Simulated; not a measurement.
A surface is cut from this relaxed crystal of In₂Se₃:

```cif
data_structure
_symmetry_space_group_name_H-M 'P 1'
_symmetry_Int_Tables_number 1
_cell_length_a 9.8915
_cell_length_b 9.8915
_cell_length_c 9.8915
_cell_angle_alpha 23.607
_cell_angle_beta 23.607
_cell_angle_gamma 23.607
_cell_volume 136.31
loop_
_atom_site_label
_atom_site_type_symbol
_atom_site_fract_x
_atom_site_fract_y
_atom_site_fract_z
_atom_site_occupancy
In1 In 0.71294 0.71294 0.71294 1
In2 In 0.25370 0.25370 0.25370 1
Se1 Se 0.79836 0.79836 0.79836 1
Se2 Se 0.54200 0.54200 0.54200 1
Se3 Se 0.99599 0.99599 0.99599 1
```

Miller indices refer to the conventional cell of R3m (No. 160), a = 4.047 Å, b = 4.047 Å, c = 28.835 Å, α = 90.00°, β = 90.00°, γ = 120.00°.

Consider the (001) slab of 10 planes, 17.0 Å thick with 15 Å of vacuum as cut; outer planes In (top) and Se (bottom), all atoms relaxed.

Theory: DFT PBE+D3(BJ), scalar-relativistic, plane waves, PAW. Cutoff 420 eV; k points 9×9×1 on the computed 10-atom cell (Γ-centred); Gaussian smearing, width 0.10 eV; no spin polarisation. A dipole correction removes the field between periodic images along c.

(1) Give the surface energy (mean of both faces).

(2) Predict the work function.

(3) Estimate the dipole of the slab along +c, per cell.

(4) The top two planes lie 1.298 Å apart in the bulk. How does relaxation change this?

Spin polarisation was left out, and a magnetic state may lie lower.

Answers

(1) 0.46 J/m².

(2) 3.74 eV (top), 5.40 eV (bottom).

(3) 0.13 e·Å.

(4) The spacing becomes 1.329 Å (+2.4 %).

Wall time of the runs, where recorded: PBE+D3(BJ) single point (2 runs, 5 to 10 atoms), 58 to 62 s each on one thread (processor not recorded); PBE+D3(BJ) relaxation (10 atoms), 4 min on one thread (processor not recorded); PBE+D3(BJ) cell relaxation (5 atoms), 13 min on one thread of Intel Xeon Platinum 8375C (Ice Lake). The times give a sense of scale, and aren't a controlled comparison. Some hosts were shared with other jobs. The program was a development build.
